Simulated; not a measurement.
Input and command of a plane-wave DFT calculation:

```yaml
crystal:
  lattice:
    - [6.6450485288, 0.0, 0.0]
    - [-1.6612621322, 5.0957603588, 0.0]
    - [0.0, 0.0, 26.7345065664]
  atoms:
    - { symbol: P, position: [0.4468098297, 0.7872393188, 0.3179411589] }
    - { symbol: P, position: [0.9468098297, 0.7872393188, 0.3179411589] }
    - { symbol: P, position: [0.1968098297, 0.7872393188, 0.3734579114] }
    - { symbol: P, position: [0.6968098297, 0.7872393188, 0.3734579114] }
    - { symbol: P, position: [0.3031901703, 0.2127606812, 0.395871574] }
    - { symbol: P, position: [0.8031901703, 0.2127606812, 0.395871574] }
    - { symbol: P, position: [0.0531901703, 0.2127606812, 0.4513883265] }
    - { symbol: P, position: [0.5531901703, 0.2127606812, 0.4513883265] }
    - { symbol: P, position: [0.4435563605, 0.7738938766, 0.4608262411] }
    - { symbol: P, position: [0.9435563605, 0.7738938766, 0.4608262411] }
    - { symbol: P, position: [0.1782050741, 0.712338334, 0.515375175] }
    - { symbol: P, position: [0.6782050741, 0.712338334, 0.515375175] }
    - { symbol: P, position: [0.281929109, 0.1260342816, 0.5445692664] }
    - { symbol: P, position: [0.781929109, 0.1260342816, 0.5445692664] }
    - { symbol: P, position: [0.04485379, 0.1777346475, 0.5952537881] }
    - { symbol: P, position: [0.54485379, 0.1777346475, 0.5952537881] }
    - { symbol: S, position: [0.54485379, 0.1777346475, 0.6745520537] }
basis:
  ecutwfc: 420
kpoints:
  mp_grid: { grid: [5, 6, 1] }
hamiltonian:
  xc: pbe
  dispersion: d3bj
scf:
  occupations: { method: gaussian, width: 0.1 }
output:
  forces: true
  eigenvalues: true
  write_density: true
  write_potential: true
  elf: true
  volumetric_format: npy
relax:
  adjacent_minimum: "off"
  f_tol: 0.03
  max_steps: 70
  constraints: [{ sites: [0, 1, 2, 3, 4, 5, 6, 7] }]
efield:
  axis: 3
  dipole_correction: true
  ramp_width: 0.04
```

```bash
dft run input.yaml --threads 2 --pin off --max-ram 5120MiB --backend cpu --events-out ev --progress --plain --runs-dir out
```

Processor: AMD EPYC 9R45 96-Core Processor (Zen 5), 2 threads, on a host shared with other jobs.

Question: Estimate time, memory and problem size.

Answer: About 4.7 min on 2 threads of AMD EPYC 9R45 96-Core Processor (Zen 5) (shared host), peak memory 1.5 GiB. It solves 60 bands at 16 k points (the mesh reduced by symmetry) with about 17635 plane waves, in 102 SCF iterations over 16 ionic steps.
